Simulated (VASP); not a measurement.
The system is CaSi2.

```
Ca Si
1.0
     1.91913    1.10801    5.27851
    -1.91913    1.10801    5.27851
     0.00000   -2.21602    5.27851
Ca Si
1 2
Direct
  0.00000 0.00000 0.00000
  0.19684 0.19684 0.19684
  0.80316 0.80316 0.80316
```

The cell is a database's computed one.

```yaml
Program: VASP 6.6.1
Task: single point
Functional: PBE
Potentials_or_basis: VASP PAW PBE potentials, release 64 (Ca_sv, Si)
Cutoff: 520 eV
k_mesh: 8 × 8 × 8
Occupations: fermi-dirac, width 0.05 eV
Spin: no spin polarisation
```

On this cell: pressure 0.4 GPa; largest force 0.091 eV/Å; band gap on the k mesh none (metal or under the smearing width).

The same run follows on a disturbed copy (atoms moved at random, drawn with an rms of 0.05 Å):

```
Ca Si
1.0
     1.91913    1.10801    5.27851
    -1.91913    1.10801    5.27851
     0.00000   -2.21602    5.27851
Ca Si
1 2
Direct
  0.00070 0.00212 0.99121
  0.19395 0.20936 0.18838
  0.81992 0.79076 0.79820
```

What changes?

The energy (extrapolated to zero smearing) moves by +12.3 meV/atom; pressure 0.5 GPa; largest force 0.836 eV/Å; band gap on the k mesh none (metal or under the smearing width).

Forces on the atoms (eV/Å):
```
Ca   0.029 -0.002  0.189
Si   0.767 -0.184 -0.016
Si  -0.796  0.186 -0.173
```

Stress tensor (GPa, compression positive):
```
 0.83 -1.25  1.14
-1.25  0.32 -0.29
 1.14 -0.29  0.35
```

Of two timed runs behind this (PBE single point; inputs of 3 atoms), the shorter needed 2.1 min of wall time and the longer 6 min, on one MPI rank of Intel Xeon 6975P-C (Granite Rapids). Launch command: `mpirun -np 1 vasp_std > vasp.out`. The hosts were shared, so the times are rough.
